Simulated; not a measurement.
This script for cell relaxations under several functionals of HgTe, space group Cmcm with the program, Python API holds a mistake.

`lattice.py`
```python
import warnings

import dft as az
import numpy as np

def edges_and_angles(cell):
    cell = np.asarray(cell)
    a, b, c = np.linalg.norm(cell, axis=1)
    cosines = cell[1] @ cell[2] / (b * c), cell[0] @ cell[2] / (a * c), cell[0] @ cell[1] / (a * b)
    return (a, b, c, *np.degrees(np.arccos(cosines)))

warnings.simplefilter("ignore", az.DeckWarning)

cell = (
    az.Lattice.from_parameters(4.579821, 4.579821, 5.798157, alpha=90.0, beta=90.0, gamma=98.40104)
    .atom("Hg", (0.34305, 0.65695, 0.75))
    .atom("Hg", (0.65695, 0.34305, 0.25))
    .atom("Te", (0.784809, 0.215191, 0.75))
    .atom("Te", (0.215191, 0.784809, 0.25))
)

calc = (
    cell.calculation()
    .basis(31 * az.Ry)
    .kpoints(4)
    .occupations("Fixed")
    .relax(cell=True)
)

levels = [("r2scan", "rvv10"), ("r2scan", "d4"), ("lda", "none")]
print("level            a       b       c    alpha   beta  gamma  V/atom  steps")
for name, dispersion in levels:
    seen = []
    run = calc.functional(name, dispersion=dispersion).session().plan()
    res = run.execute(on_event=lambda e: seen.append(e) if e["event"] == "relax_step" else None)
    cell = res.lattice.cell_ang
    label = name if dispersion == "none" else f"{name}+{dispersion}"
    print("{:13s} {:7.4f} {:7.4f} {:7.4f} {:6.2f} {:6.2f} {:6.2f}".format(label, *edges_and_angles(cell)), f"{abs(np.linalg.det(cell)) / len(res.lattice.sites):7.3f} {len(seen):5d}")
```

```console
$ python lattice.py
level            a       b       c    alpha   beta  gamma  V/atom  steps
RunWarning: iter 1: σ=0 fill of 36 bands saw a band overlap (occupied 10.3393 eV > unoccupied 8.2986 eV) — on an unconverged iterate often a transient of an unconverged empty band; one that stands at the close is told there (band_overlap_at_count); if the run fails to converge, the spectrum is likely genuinely [...]
RunWarning: the bands overlap at the fill by count (36 filled at each k-point of a channel): the highest filled level, 11.336766 eV at k-index 11, stands 1.1254 eV over the lowest empty one, 10.211353 eV at k-index 18, so that a fill of the lowest levels lies lower and no gap is reported. A metal, or a carrier in a [...]
r2scan+rvv10   4.6979  4.6979  5.1181  90.00  90.00  96.13  28.078    11
r2scan+d4      4.7340  4.7340  5.1041  90.00  90.00  96.03  28.439    14
lda            4.6189  4.6189  4.9617  90.00  90.00  96.43  26.297    13
```
(Warnings from the package without file and line, shortened, repeats left out.)

The script ran to its end, but the result can't be trusted. Why?

The fault: fixed occupations, though the bands overlap at this level of theory. The change:

```diff
--- before
+++ after
@@ -25,3 +25,3 @@
     .kpoints(4)
-    .occupations("Fixed")
+    .occupations("fermi_dirac", width=0.05)
     .relax(cell=True)
```

With that change:

```console
$ python lattice.py
level            a       b       c    alpha   beta  gamma  V/atom  steps
r2scan+rvv10   4.5103  4.5103  5.6563  90.00  90.00  97.99  28.486     7
r2scan+d4      4.5285  4.5285  5.6900  90.00  90.00  98.40  28.859     6
lda            4.4693  4.4693  5.2924  90.00  90.00  97.52  26.201    11
```

Caveats:
- The cutoff lies under the one recommended for these potentials in some of the runs.
- Dispersion corrections can be off by several per cent in the lattices of metals, and by several GPa in the pressure at a fixed cell.
- For a metal this k-point mesh is coarse: on a finer one energies can move by several to tens of meV an atom and pressures by half a GPa or more, differences at one mesh by less.
- Edges and angles are those of the cell as typed, here a primitive one, not of the conventional cell.
- Spin-orbit coupling, which matters for elements this heavy, is left out.
- The structure comes from a database of computed cells and needn't be a stable or known phase.
- The script silences the warnings on its input, which a real study should read.
- Finished in 3 min on 1 thread of Arm Neoverse V2 (shared host), peak memory 0.76 GiB.
